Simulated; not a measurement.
VSe2:

```
CELL_PARAMETERS angstrom
3.35500 0.00000 0.00000
-1.67750 2.90552 0.00000
0.00000 0.00000 6.13400
ATOMIC_POSITIONS crystal
Se 0.66667 0.33333 0.75000
Se 0.33333 0.66667 0.25000
V 0.00000 0.00000 0.00000
```

Base run:

| Property | Result |
| --- | --- |
| Program | unnamed code |
| Functional | PBEsol |
| Potentials or basis | all-electron LAPW, scalar-relativistic |
| Cutoff | 270 eV (chosen from the basis error) |
| Basis error allowed | 0.002 eV/atom |
| k mesh | 9 × 9 × 5 |
| Occupations | fermi-dirac, width 0.05 eV |
| Spin | collinear spin, ferromagnetic start |
| Starting moments | [0.0, 0.0, 2.0] μB |

Its results: band gap on the k mesh none (metal or under the smearing width); pressure -1.6 GPa; largest force 0.133 eV/Å.

Task: The run is repeated on the same cell with these changes: spin from collinear spin, ferromagnetic start to no spin polarisation. What comes out?

Result: Band gap on the k mesh none (metal or under the smearing width); pressure -2.3 GPa; largest force 0.125 eV/Å.

Caveats: this functional lacks dispersion, which binds the layers, so the pressure and a relaxed spacing across them are unreliable.

Of two timed runs behind this (PBEsol single point; inputs of 3 atoms), the shorter took 22 s of wall time and the longer 84 s, on 4 threads of Intel Xeon at 2.5 GHz (Skylake/Cascade Lake). The hosts were shared, so the times are rough. The program was a development build.
